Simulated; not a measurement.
**Calculation log, SrHfN2 (R-3m) (elastic constants by finite strains)**

Method: PBEsol, PAW on the program's default frozen-core files (fitted under PBE), scalar-relativistic.

The cell comes from a PAW relaxation under the same functional.

The structure is one entry of a database and needn't be the stable phase.

Launched as:

```sh
dft run input.yaml --threads 2 --pin off --max-ram 5120MiB --backend cpu --events-out ev --progress --plain --runs-dir out
```

input.yaml:

```yaml
crystal:
  lattice:
    - [1.65985316316, 0.95831667056, 5.86127372218]
    - [-1.65985316316, 0.95831667056, 5.86127372218]
    - [0.0, -1.91663334113, 5.86127372218]
  atoms:
    - { symbol: Sr, position: [0.0, 0.0, 0.0] }
    - { symbol: Hf, position: [0.5, 0.5, 0.5] }
    - { symbol: "N", position: [0.233133654366, 0.233133654366, 0.233133654366] }
    - { symbol: "N", position: [0.766866345634, 0.766866345634, 0.766866345634] }
kpoints:
  mp_grid: { grid: [12, 12, 12] }
scf:
  occupations: { method: fixed }
hamiltonian:
  xc: pbesol
  pseudopotentials: { kind: paw }
elastic:
  mode: relaxed_ion
  stencil: two_point
  amplitude: 0.04
```

Output:

```
Warning: RAYON_NUM_THREADS=2 ignored (pool sized by the plan → 2); use --threads N
Engine: dft, aarch64-unknown-linux-gnu
Pseudopotentials: kind: paw
Pseudopotential: Sr, paw, valence charge 10, recommended cutoff 420 eV (normal), Sr.paw
Pseudopotential: Hf, paw, valence charge 26, recommended cutoff 420 eV (normal), Hf.paw
Pseudopotential: N, paw, valence charge 5, recommended cutoff 420 eV (normal), N.paw
Functional definition: PBEsol
  exchange = pbesol_x
  correlation = pbesol_c
Crystal: 4 atoms, lattice volume = 55.940 Å³
Basis set: ecut = 420 eV, 1093 PW (Γ), exchange–correlation on 90×90×90 points (8 copies of the dense FFT grid, shifted against one another)
Bands: 28, of which v1, the nominal top of the filled ones, is band 23 counted from 1 (22 counted from 0)
Symmetry: 12 space group operations
Space group: R-3m (ITA 166), of the structure as read, at distance tolerance 3.8e-5 Å
k-points: 189 of 1728
Non-local potential: Sr, projectors of the file, l = 0: 3, l = 1: 2, l = 2: 2
Non-local potential: Hf, projectors of the file, l = 0: 3, l = 1: 2, l = 2: 2, l = 3: 3
Non-local potential: N, projectors of the file, l = 0: 2, l = 1: 2, l = 2: 1
[... 192 lines left out ...]
  C* (energy form; C + prestress term) asymmetry max|C*_kj − C*_jk| = 8.392e-1 GPa — a small one proves nothing (zero by symmetry where the batch's group is 432, −43m or m−3m); a large one is finite-difference/SCF noise where ...
  moduli (Voigt/Reuss/Hill, GPa): K = 168.21/168.09/168.15   G = 124.11/121.35/122.73   E = 296.15   ν = 0.206
  mechanically stable: yes (min eigenvalue of sym C = 102.19 GPa)
  strain η (Voigt 11):  stress-route row diagonal C_11 = 338.97 GPa, energy-path curvature d²(F+E_count+ΔE)/dδ²/Ω₀ = 337.83 GPa
         δ    σ_11 (GPa)             F (eV)   n_scf  n_hpsi   n_pw
    -4.000e-2     -15.2349      -19853.0564328       5  174430   1073   relax 5 steps, max|allowed force component| 1.19e-6 eV/Å
     4.000e-2      11.8826      -19853.0723527       6  209874   1153   relax 5 steps, max|allowed force component| 1.99e-6 eV/Å
  strain η (Voigt 33):  stress-route row diagonal C_33 = 361.78 GPa, energy-path curvature d²(F+E_count+ΔE)/dδ²/Ω₀ = 362.22 GPa
         δ    σ_33 (GPa)             F (eV)   n_scf  n_hpsi   n_pw
    -4.000e-2     -15.3970      -19853.0533445       3   59140   1092   relax 3 steps, max|allowed force component| 2.60e-5 eV/Å
     4.000e-2      13.5451      -19853.0618362       6   77063   1161   relax 4 steps, max|allowed force component| 3.26e-8 eV/Å
  strain η (Voigt 23):  stress-route row diagonal C_44 = 111.86 GPa, energy-path curvature d²(F+E_count+ΔE)/dδ²/Ω₀ = 111.98 GPa
         δ    σ_23 (GPa)             F (eV)   n_scf  n_hpsi   n_pw
    -4.000e-2      -4.2137      -19853.1287304       4  164147   1118   relax 5 steps, max|allowed force component| 1.59e-6 eV/Å
     4.000e-2       4.7354      -19853.1262444       5  172597   1120   relax 6 steps, max|allowed force component| 1.49e-5 eV/Å
```

Self-consistency was reached.

**Elastic constants**

Elastic constants of a crystal by Kohn-Sham DFT: slopes of the stress over finite engineering strains of the given cell, Voigt indices, Cartesian axes as in the input.

| Item | Value |
| --- | --- |
| Pressure at rest | 0.009 GPa |
| Least elastic eigenvalue | 102.2 GPa |
| Elastically stable | yes |

```csv
index,elastic (GPa)
11,339
12,80.4
13,78.34
14,16.19
33,361.8
44,111.9
```

**Strained cells**

Stress of each strained cell less that at rest, tension positive.

```
strain component  strain  stress xx (GPa)  stress yy (GPa)  stress zz (GPa)  stress yz (GPa)  stress xz (GPa)  stress xy (GPa)  relaxation steps
              xx   -0.04           -15.22           -3.453           -3.579          -0.9771                0                0                 5
              xx    0.04             11.9            2.979            2.654           0.3337                0                0                 5
              zz   -0.04           -3.945           -3.945            -15.4                0                0                0                 3
              zz    0.04            2.357            2.357            13.54                0                0                0                 4
              yz   -0.04           -0.783           0.3931          -0.5731           -4.214                0                0                 5
              yz    0.04           0.4666          -0.9154          -0.5856            4.735                0                0                 6
```

**Elastic moduli**

Hill averages of a grain aggregate, Debye temperature from the mean sound speed over directions.

* Bulk modulus: 168.1 GPa
* Shear modulus: 122.7 GPa
* Young modulus: 296.1 GPa
* Poisson ratio: 0.2065
* Bulk over shear modulus: 1.37
* Elastic anisotropy index: 0.1143
* Least young modulus: 255.3 GPa
* Largest young modulus: 332.5 GPa
* Longitudinal sound speed: 6165 m/s
* Transverse sound speed: 3749 m/s
* Elastic debye temperature: 510.8 K
* Linear compressibility (x, y, z): 2.033, 2.033, 1.884 1/TPa

Keep in mind: frozen-core PAW files fitted under PBE, their cores solved anew for the functional of the run; no spin-orbit coupling on heavy atoms; the gap is tiny at this level, and band order or a closed gap can change these values; settings unsound, results are not properties of the crystal.

Time and hardware: 8.7 min on 2 threads of Arm Neoverse V1, with other jobs on the host, peak memory 0.94 GiB.
